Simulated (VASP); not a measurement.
Wanted: the native input for a VASP 6.6.1 run.

```yaml
Task: single point
Functional: PBE
Potentials_or_basis: VASP PAW PBE potentials, release 64 (Zr_sv, Si)
Cutoff: 520 eV
k_mesh: 12 × 12 × 12
Occupations: gaussian, width 0.1 eV
Spin: no spin polarisation
Dipole_correction: no
Further_INCAR_settings: ALGO = Fast; EDIFF = 1e-06; NBANDS = 24
```

The structure of ZrSi lies in POSCAR:

```
ZrSi
1.0
   -2.4545491492      2.4545491492      2.9083165019
    2.4545491492     -2.4545491492      2.9083165019
    2.4545491492      2.4545491492     -2.9083165019
Zr Si
2 2
Direct
    0.7500000000      0.2500000000      0.5000000000
    0.0000000000      0.0000000000      0.0000000000
    0.2500000000      0.7500000000      0.5000000000
    0.5000000000      0.5000000000      0.0000000000
```

The cell comes from a database or a generator and needn't be the stable form of this composition.

The cell isn't the ideal one: strained and moved within the space group.

One way to write it, as run:

INCAR

```
SYSTEM = ZrSi
PREC = Accurate
ENCUT = 520
EDIFF = 1E-6
ISMEAR = 0
SIGMA = 0.1
LREAL = .False.
LASPH = .True.
NELM = 100
ALGO = Fast
ISIF = 2
LWAVE = .False.
LCHARG = .False.
GGA = PE
NBANDS = 24
```

KPOINTS

```
Automatic mesh
0
Gamma
  12 12 12
  0 0 0
```

Potentials or basis: VASP PAW PBE potentials, release 64 (Zr_sv, Si).

Run with:

```bash
$ cat potpaw_PBE.64/Zr_sv/POTCAR potpaw_PBE.64/Si/POTCAR > POTCAR
$ mpirun -np 1 vasp_std > vasp.out
```

Results of the run:

```yaml
Pressure: 4.2 GPa
Band_gap_on_the_k_mesh: none (metal or under the smearing width)
```

It took 5.9 min on 1 thread of AMD EPYC 9R45 96-Core Processor (Zen 5), with other jobs on the host, peak memory 0.34 GiB.
